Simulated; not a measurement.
Trial inputs on CaSi

All trials start from this input:

```yaml
crystal:
  lattice:
    - [2.295, -5.3975, 0.0]
    - [2.295, 5.3975, 0.0]
    - [0.0, 0.0, 3.91]
  atoms:
    - { symbol: Ca, position: [0.64, 0.36, 0.25] }
    - { symbol: Ca, position: [0.36, 0.64, 0.75] }
    - { symbol: Si, position: [0.93, 0.07, 0.25] }
    - { symbol: Si, position: [0.07, 0.93, 0.75] }
basis:
  ecutwfc: 420
kpoints:
  mp_grid: { grid: [4, 4, 4] }
hamiltonian:
  xc: pbe
scf:
  occupations: { method: gaussian, width: 0.1 }
output:
  forces: true
  stress: true
  eigenvalues: true
```

Command:

```bash
dft run input.yaml --threads 1 --pin off --max-ram 1331MiB --backend cpu --events-out ev --progress --plain --runs-dir out
```

The run converges in 6 SCF iterations on 21 irreducible k-points: pressure -1.06 GPa, largest force 0.247 eV/Å, no gap.

The inputs are trials, many of them unsound on purpose. Their numbers show the effect of the settings and aren't properties of the material. Each trial's input is given as a difference from the reference's; energies are extrapolated to zero smearing where there is one, and pressure is positive in compression.

Problem. Trial 1:

```diff
 basis:
-  ecutwfc: 420
+  ecutwfc: "10 Ha"
 scf:
-  occupations: { method: gaussian, width: 0.1 }
+  occupations: { method: gaussian, width: "0.01 Ry" }
+  mixing: { algorithm: anderson }
+  initial_density: { chi_scale: 0, normalization: atom }
+  max_iter: 66
```

What happens?

Solution. The run converges in 9 SCF iterations on 21 irreducible k-points: energy 49.9 meV per atom above the reference, pressure -1.05 GPa, largest force 0.238 eV/Å, no gap. It warns that the cutoff lies under the recommended one, 420 eV for these potentials.

Problem. Trial 2:

```diff
 kpoints:
-  mp_grid: { grid: [4, 4, 4] }
+  mp_grid: { grid: [3, 4, 1] }
 scf:
+  n_extra_bands: 1
+  convergence: { dr2_threshold: "1e-10 eV" }
```

What does the program give?

Solution. The run converges in 9 SCF iterations on 7 irreducible k-points: energy 537 meV per atom above the reference, pressure 0.73 GPa, largest force 0.546 eV/Å, gap on the sampled k-points 0.48 eV (the reference is a metal, so it comes from the sampling or the changed settings). It warns that the mesh lowers the symmetry.

Problem. Trial 3 (volume scaled):

```diff
 crystal:
   lattice:
-    - [2.295, -5.3975, 0.0]
-    - [2.295, 5.3975, 0.0]
-    - [0.0, 0.0, 3.91]
+    - [2.2888636071, -5.3830681129, 0.0]
+    - [2.2888636071, 5.3830681129, 0.0]
+    - [0.0, 0.0, 3.8995454047]
 basis:
-  ecutwfc: 420
+  ecutwfc: 530
+  precision: f64
 kpoints:
-  mp_grid: { grid: [4, 4, 4] }
+  mp_grid: { grid: [2, 4, 2] }
 hamiltonian:
-  xc: pbe
+  xc: pbesol
 scf:
-  occupations: { method: gaussian, width: 0.1 }
+  occupations: { method: gaussian, width: 0.08 }
```

How does this run end?

Solution. The run converges in 7 SCF iterations on 12 irreducible k-points: pressure -2.46 GPa, largest force 0.624 eV/Å, no gap. It warns that the mesh lowers the symmetry.

Problem. Trial 4:

```diff
 crystal:
+  symmetry: { detect: false }
 basis:
-  ecutwfc: 420
+  ecutwfc: "28 Ry"
 kpoints:
-  mp_grid: { grid: [4, 4, 4] }
+  mp_grid: { grid: [1, 1, 2] }
+  band_path: { path: [[0, 0, 0], [0.5, 0, 0], [0.5, 0.5, 0.5]], npoints: 4 }
 hamiltonian:
-  xc: pbe
+  xc: revpbe
 scf:
+  n_extra_bands: 12
 output:
-  forces: true
+  forces: false
```

How does this run end?

Solution. The run converges in 8 SCF iterations on 2 irreducible k-points: pressure -0.90 GPa, no gap. It warns that the cutoff lies under the recommended one, 420 eV for these potentials.

Wall-clock times with 4 atoms in the input: PBE single point (3 runs), 2.3 to 4.4 s each; revPBE single point, 3.1 s; PBEsol single point, 4.3 s. They ran on one thread (processor not recorded). This isn't a like-for-like benchmark. The program was a development build.
